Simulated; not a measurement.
**ZnF2 with a defect (S on an F site): a single-point run**

Wanted: field gradients for ZnF2 with a defect (S on an F site).

Computed with an electronic-structure code (DFT, PBE, plane-wave PAW, default files, scalar-relativistic, unless a step's input says otherwise).

**1. The structure to begin with**

It takes space group Pmm2 (No. 25, orthorhombic). The conventional cell has a = 5.321 Å, b = 7.519 Å, c = 5.321 Å, α = 90.00°, β = 90.00°, γ = 90.00°. Around Zn (site symmetry m) lie 5 F at 1.61 to 1.63 Å and 1 S at 1.63 Å. Zn (site symmetry mm2) is surrounded by 6 F at 1.61 to 1.63 Å. Zn (site symmetry m) has 6 F at 1.61 to 1.63 Å as nearest neighbours. Zn (site symmetry mm2) has 5 F at 1.61 to 1.63 Å and 1 S at 1.61 Å as nearest neighbours. Only part of the 20 independent sites is listed.

The input asks for a charge of -1 e on the cell.

Coordinates:

```
CELL_PARAMETERS angstrom
3.76236 3.76236 0.00000
-3.76236 3.76236 0.00000
0.00000 0.00000 7.51894
ATOMIC_POSITIONS crystal
Zn 0.50000 0.00000 0.16667
Zn 0.50000 0.00000 0.50000
Zn 0.50000 0.00000 0.83333
Zn 0.00000 0.50000 0.16667
Zn 0.00000 0.50000 0.50000
Zn 0.00000 0.50000 0.83333
Zn 0.00000 0.00000 0.00000
Zn 0.00000 0.00000 0.33333
Zn 0.00000 0.00000 0.66667
Zn 0.50000 0.50000 0.00000
Zn 0.50000 0.50000 0.33333
Zn 0.50000 0.50000 0.66667
S 0.69686 0.00000 0.00000
F 0.69686 0.00000 0.33333
F 0.69686 0.00000 0.66667
F 0.19686 0.50000 0.00000
F 0.19686 0.50000 0.33333
F 0.19686 0.50000 0.66667
F 0.50000 0.69686 0.16667
F 0.50000 0.69686 0.50000
F 0.50000 0.69686 0.83333
F 0.00000 0.19686 0.16667
F 0.00000 0.19686 0.50000
F 0.00000 0.19686 0.83333
F 0.30314 0.00000 0.00000
F 0.30314 0.00000 0.33333
F 0.30314 0.00000 0.66667
F 0.80314 0.50000 0.00000
F 0.80314 0.50000 0.33333
F 0.80314 0.50000 0.66667
F 0.50000 0.30314 0.16667
F 0.50000 0.30314 0.50000
F 0.50000 0.30314 0.83333
F 0.00000 0.80314 0.16667
F 0.00000 0.80314 0.50000
F 0.00000 0.80314 0.83333
```

**2. The run**

File input.yaml:

```yaml
crystal:
  lattice:
    - [3.76235534, 3.76235534, 0.0]
    - [-3.76235534, 3.76235534, 0.0]
    - [0.0, 0.0, 7.5189365]
  atoms:
    - { symbol: Zn, position: [0.5, 0.0, 0.1666666667] }
    - { symbol: Zn, position: [0.5, 0.0, 0.5] }
    - { symbol: Zn, position: [0.5, 0.0, 0.8333333333] }
    - { symbol: Zn, position: [0.0, 0.5, 0.1666666667] }
    - { symbol: Zn, position: [0.0, 0.5, 0.5] }
    - { symbol: Zn, position: [0.0, 0.5, 0.8333333333] }
    - { symbol: Zn, position: [0.0, 0.0, 0.0] }
    - { symbol: Zn, position: [0.0, 0.0, 0.3333333333] }
    - { symbol: Zn, position: [0.0, 0.0, 0.6666666667] }
    - { symbol: Zn, position: [0.5, 0.5, 0.0] }
    - { symbol: Zn, position: [0.5, 0.5, 0.3333333333] }
    - { symbol: Zn, position: [0.5, 0.5, 0.6666666667] }
    - { symbol: S, position: [0.69686162, 0.0, 0.0] }
    - { symbol: F, position: [0.69686162, 0.0, 0.3333333333] }
    - { symbol: F, position: [0.69686162, 0.0, 0.6666666667] }
    - { symbol: F, position: [0.19686162, 0.5, 0.0] }
    - { symbol: F, position: [0.19686162, 0.5, 0.3333333333] }
    - { symbol: F, position: [0.19686162, 0.5, 0.6666666667] }
    - { symbol: F, position: [0.5, 0.69686162, 0.1666666667] }
    - { symbol: F, position: [0.5, 0.69686162, 0.5] }
    - { symbol: F, position: [0.5, 0.69686162, 0.8333333333] }
    - { symbol: F, position: [0.0, 0.19686162, 0.1666666667] }
    - { symbol: F, position: [0.0, 0.19686162, 0.5] }
    - { symbol: F, position: [0.0, 0.19686162, 0.8333333333] }
    - { symbol: F, position: [0.30313838, 0.0, 0.0] }
    - { symbol: F, position: [0.30313838, 0.0, 0.3333333333] }
    - { symbol: F, position: [0.30313838, 0.0, 0.6666666667] }
    - { symbol: F, position: [0.80313838, 0.5, 0.0] }
    - { symbol: F, position: [0.80313838, 0.5, 0.3333333333] }
    - { symbol: F, position: [0.80313838, 0.5, 0.6666666667] }
    - { symbol: F, position: [0.5, 0.30313838, 0.1666666667] }
    - { symbol: F, position: [0.5, 0.30313838, 0.5] }
    - { symbol: F, position: [0.5, 0.30313838, 0.8333333333] }
    - { symbol: F, position: [0.0, 0.80313838, 0.1666666667] }
    - { symbol: F, position: [0.0, 0.80313838, 0.5] }
    - { symbol: F, position: [0.0, 0.80313838, 0.8333333333] }
total_charge: -1
kpoints:
  mp_grid: { grid: [3, 3, 2] }
scf:
  occupations: { method: fermi_dirac, width: 0.01 }
  max_iter: 50
hamiltonian:
  xc: pbe
  pseudopotentials: { kind: paw }
output:
  forces: true
  stress: true
  populations: true
  efg:
    quadrupole_moments_barn: { Zn: 0.122, S: -0.0694 }
    contact_densities: true
```

Command:

```bash
$ dft run input.yaml --threads 1 --pin off --max-ram 3072MiB --backend cpu --events-out ev --progress --plain --runs-dir out
```

Q: Will this input give a usable result? If not, why, and what should change?

The program finished normally. It gives a pressure of 422 GPa and a largest force of 13.5 eV/Å, which is large; a structure far from rest gives such values too, whatever the setting.

The structure is squeezed far below its natural size. The shortest distance in the input is 1.61 Å, between atoms 1 (Zn) and 31 (F).

Remedy: use the intended lattice or bond lengths.

Of two timed runs behind this (inputs of 36 atoms), the shorter needed 41 s of wall time and the longer 60 s, on one thread of Intel Xeon 6975P-C (Granite Rapids). The hosts were shared, so the times are rough. The program was a development build.
